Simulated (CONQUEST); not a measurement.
Runs of CONQUEST 1.3 on Si. Symmetry: Fd-3m, No. 227, cubic system. The conventional cell has a = 5.444 Å, b = 5.444 Å, c = 5.444 Å, α = 90.00°, β = 90.00°, γ = 90.00°. Si (site symmetry -43m) has 4 Si at 2.36 Å as nearest neighbours. 

```tsv
task	level	potentials or basis	cell	k mesh	gap on the mesh (eV)	pressure (GPa)	V0 of scaled cells (Å³/atom)	B0 (GPa)	largest force (eV/Å)
single point	PBE	PseudoDojo NC PBE, SZP, grid cutoff 120 Ha	as given	6 × 6 × 4	0.74	6.7	-	-	-
single point	PBE	PseudoDojo NC PBE, DZP, grid cutoff 120 Ha	as given	7 × 7 × 5	(a)	2.1	-	-	-
equation of state	PBEsol	PseudoDojo NC PBEsol, DZP, grid of 36 × 36 × 60 points	as given	7 × 7 × 5	-	-	(b)	94	-
equation of state	PBE	PseudoDojo NC PBE, DZ, grid of 36 × 36 × 60 points	as given	7 × 7 × 5	-	-	21.27	82	-
single point	PBE	PseudoDojo NC PBE, DZP, grid cutoff 60 Ha	atoms moved at random, drawn with an rms of 0.05 Å	7 × 7 × 5	0.15	2.3	-	-	0.90
single point	PBE	PseudoDojo NC PBE, SZP, grid cutoff 120 Ha	as given	9 × 9 × 6	(c)	6.7	-	-	-
single point	PBE	PseudoDojo NC PBE, DZP, grid cutoff 200 Ha	atoms moved at random, drawn with an rms of 0.05 Å	7 × 7 × 5	0.15	2.3	-	-	0.90
single point	PBE	PseudoDojo NC PBE, DZP, grid cutoff 100 Ha	atoms moved at random, drawn with an rms of 0.05 Å	7 × 7 × 5	0.15	2.3	-	-	0.90
```

Alike in all rows: no spin polarisation; smearing fermi-dirac 0.05 eV.

Fill in the values left out.

(a) 0.54; (b) 20.22; (c) 0.71.

Caveats: the basis of atomic orbitals isn't converged, which shifts pressures, moduli and gaps; an odd mesh through Γ misses points on the zone boundary, where band edges often lie (some runs); the atomic basis is small (some runs); the run breaks the cell's symmetry a little (some runs); the DZP basis gives volumes some 2 % larger than converged bases do, and moduli off by several per cent (some runs); the box holds several primitive cells, so bands are folded and the points are those of the box's own zone (some runs).

Wall time of the runs: PBE single point (6 runs), 17 to 46 s each; PBE equation of state, 85 s; PBEsol equation of state, 2.4 min. They ran on one thread of various AMD EPYC and Intel Xeon processors. Each time covers all that its run computed. The hosts were shared with other jobs, which can slow a run.
